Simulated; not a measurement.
**BPO4: strain energy, fitted**

BPO4, I-4, a = 4.436 Å, c = 6.708 Å. The structure is a Materials Project entry; whether it is the stable form wasn't checked. The program: PBE, PAW, 420 eV, Γ-centred 6×6×4 mesh on 12 atoms, Gaussian smearing 0.02 eV; no spin polarisation. Series: biaxial strain in the a-b plane, c and atoms relaxed; x is the strain in per cent. y is the free energy over the unstrained cell, V0 = 10.997 Å³/atom.

```tsv
x (%)	y (meV/atom)
-3.0	?
-2.0	2.43
-1.0	0.65
0.0	0.00
1.0	0.61
2.0	2.39
3.0	5.37
```

Q: Fit y = c2 x² + c3 x³ to the other rows, turn c2 into a modulus, and predict the missing energy.

A: Least squares on the rows shown. y = 0.6043 x² − 0.002591 x³. In eV per unit strain² c2 is 6.043; M is the biaxial modulus (E = M V0 ε²): 6.043 × 160.2 / (10.997) = 88 GPa. At x = -3.0 the fit asked for gives 5.51 meV/atom. The run gave 5.48 meV/atom, so the fit is 0.03 meV/atom too high, within twice the rms miss on the fitted rows (0.02 meV/atom).

Time and hardware: 14 of the runs behind this (inputs of 12 atoms) needed 14 to 88 s of wall time each (median 65 s), on one thread of Intel Xeon 6975P-C (Granite Rapids) or Intel Xeon Platinum 8488C (Sapphire Rapids). The hosts were shared, so the times are rough. The program was a development build.
